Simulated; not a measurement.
Method: DFT PBE, scalar-relativistic, plane waves, PAW. All cells share a 420 eV cutoff and Γ-centred k meshes spaced at most about 0.3 Å⁻¹ (about 0.25 or finer for metals, 2π included). No spin polarisation.

All energies are static (0 K, no zero-point motion).

Problem. Which of these relaxed structures of Li3Pb is the lowest in energy?
A.

```xyz
4
Lattice="0.0000 3.3491 3.3491 3.3491 0.0000 3.3491 3.3491 3.3491 0.0000" Properties=species:S:1:pos:R:3 pbc="T T T"
Li    3.3491    3.3491    3.3491
Li    1.6746    1.6746    1.6746
Li    5.0237    5.0237    5.0237
Pb    0.0000    0.0000    0.0000
```

B.

```xyz
8
Lattice="5.3711 0.0000 0.0000 0.0000 5.3711 0.0000 0.0000 0.0000 5.3711" Properties=species:S:1:pos:R:3 pbc="T T T"
Li    1.3428    2.6855    0.0000
Li    4.0283    2.6855    0.0000
Li    0.0000    1.3428    2.6855
Li    0.0000    4.0283    2.6855
Li    2.6855    0.0000    1.3428
Li    2.6855    0.0000    4.0283
Pb    0.0000    0.0000    0.0000
Pb    2.6855    2.6855    2.6855
```

C.

```xyz
4
Lattice="4.9415 0.0000 0.0000 -2.4707 4.2794 0.0000 0.0000 0.0000 5.5415" Properties=species:S:1:pos:R:3 pbc="T T T"
Li    0.0000    0.0000    2.7708
Li    0.0000    2.8529    0.0000
Li    2.4707    1.4265    0.0000
Pb    0.0000    0.0000    0.0000
```

D.

```xyz
8
Lattice="4.0145 2.3178 2.7289 -4.0145 2.3178 2.7289 0.0000 -4.6355 2.7289" Properties=species:S:1:pos:R:3 pbc="T T T"
Li    2.8932    0.3757    4.7756
Li   -2.8932   -0.3757    3.4112
Li    1.1213    2.6934    3.4112
Li   -1.1213   -2.6934    4.7756
Li    1.7720   -2.3178    3.4112
Li   -1.7720    2.3178    4.7756
Pb    0.0000    0.0000    4.0934
Pb    0.0000    0.0000    0.0000
```

E.

```xyz
4
Lattice="4.2909 0.0000 0.0000 0.0000 4.2909 0.0000 0.0000 0.0000 4.2909" Properties=species:S:1:pos:R:3 pbc="T T T"
Li    0.0000    2.1454    2.1454
Li    2.1454    0.0000    2.1454
Li    2.1454    2.1454    0.0000
Pb    0.0000    0.0000    0.0000
```

Solution. A. The next of these, D, lies 39 meV/atom higher. Forms: A BiF3 (D0_3) type, Fm-3m; D R-3c; B A15 type, Pm-3n; E Cu3Au (L1_2) type, Pm-3m; C Li3N type, P6/mmm. Counting all near atoms (those within 1.25 times the shortest distance at each site; a plus sign parts nearer from farther groups; a slash parts the counts of unlike sites): A has Li 8+6, Pb 8+6; D has Li 12, Pb 12; B has Li 2+12, Pb 12; E has Li 12, Pb 12; C has Li 2/6, Pb 8. Origin: A, reached from a cell as deposited in COD, among other starts; B, C and E, invented; D, invented, then shaken at random and relaxed again. Shaken at random and relaxed again, B falls into D, 12 meV/atom lower, so it is a saddle point or a shallow minimum.

For metals, differences of a few meV/atom aren't resolved. These runs have no spin–orbit coupling, which can matter for Pb. Cells without such a test can be saddle points. Some types were kept out of the candidates beforehand, so the set may lack a known form.
